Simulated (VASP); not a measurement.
# NiO2: equation of state with PBE

Crystal: NiO2.

```xyz
3
Lattice="1.4021 0.8095 6.9743 -1.4021 0.8095 6.9743 0.0000 -1.6190 6.9743" Properties=species:S:1:pos:R:3 pbc="T T T"
Ni    0.0000    0.0000    0.0000
O     0.0000    0.0000    7.9254
O     0.0000    0.0000   12.9975
```

The cell comes from a database or a generator and needn't be the stable form of this composition.

```yaml
Program: VASP 6.6.1
Task: equation of state
Functional: PBE
Potentials_or_basis: VASP PAW PBE potentials, release 64 (Ni, O)
Cutoff: 520 eV
k_mesh: 11 × 11 × 11
Occupations: fermi-dirac, width 0.05 eV
Spin: collinear spin, ferromagnetic start
Starting_moments: "[1.0, 0.0, 0.0] μB"
Further_INCAR_settings: ALGO = Normal; EDIFF = 1e-07; NBANDS = 22
```

* Equilibrium volume: 16.02 Å³/atom
* Bulk modulus at fixed shape and positions: 120 GPa
* Pressure derivative of the bulk modulus: 4.6

Energy against volume, from the lowest point:
| volume (Å³/atom) | energy (meV/atom) |
| --- | --- |
| 14.882 | 34.46 |
| 15.199 | 17.12 |
| 15.516 | 6.02 |
| 15.832 | 0.51 |
| 16.149 | 0.00 |
| 16.466 | 3.97 |
| 16.782 | 11.93 |

All runs of the series together: 84 min on 1 thread of Intel(R) Xeon(R) 6975P-C (Granite Rapids) (shared host).

Caveat: the cell was scaled at fixed shape and fractional positions, which overstates the stiffness of a crystal with free parameters, most of all of layers and chains.
